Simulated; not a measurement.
Two states of NiF₂

```
Ni F
1.0
     4.64629    0.00000    0.00000
     0.00000    4.64629    0.00000
     0.00000    0.00000    3.08074
Ni F
2 4
Direct
  0.00000 0.00000 0.00000
  0.50000 0.50000 0.50000
  0.30200 0.30200 0.00000
  0.19800 0.80200 0.50000
  0.69800 0.69800 0.00000
  0.80200 0.19800 0.50000
```

Single point with r2SCAN. Cutoff 500 eV, PAW datasets, 5×5×8 Γ-centred k mesh, fermi-dirac filling (width 0.0484 eV).

State A: Ni1 up, Ni2 down (collinear spin). State B: Ni1 up, Ni2 up (collinear spin).

**Question.** Which state is lower, and how do they differ?

**Answer.** State A is lower by 10.6 meV an atom at zero smearing.

```
state  free energy (meV/atom)  largest moment in a small sphere (μB)  net moment (μB/cell)  gap on mesh (eV)  pressure (GPa)  largest force (eV/Å)
    A                     0.0                                   1.70                  0.00              3.09            -0.9                  0.10
    B                    10.6                                   1.73                  4.00              2.51            -0.4                  0.13
```

Origin: a database entry at a rescaled volume. Caveats: gaps of Fe, Co and Ni magnets come out low on these datasets; an odd or shifted mesh can miss the band edges, so this level's true gap may be smaller.

Cost: of two timed runs behind this (inputs of 6 atoms), the shorter needed 95 s of wall time and the longer 2.4 min, on one thread (processor not recorded). The program was a development build.
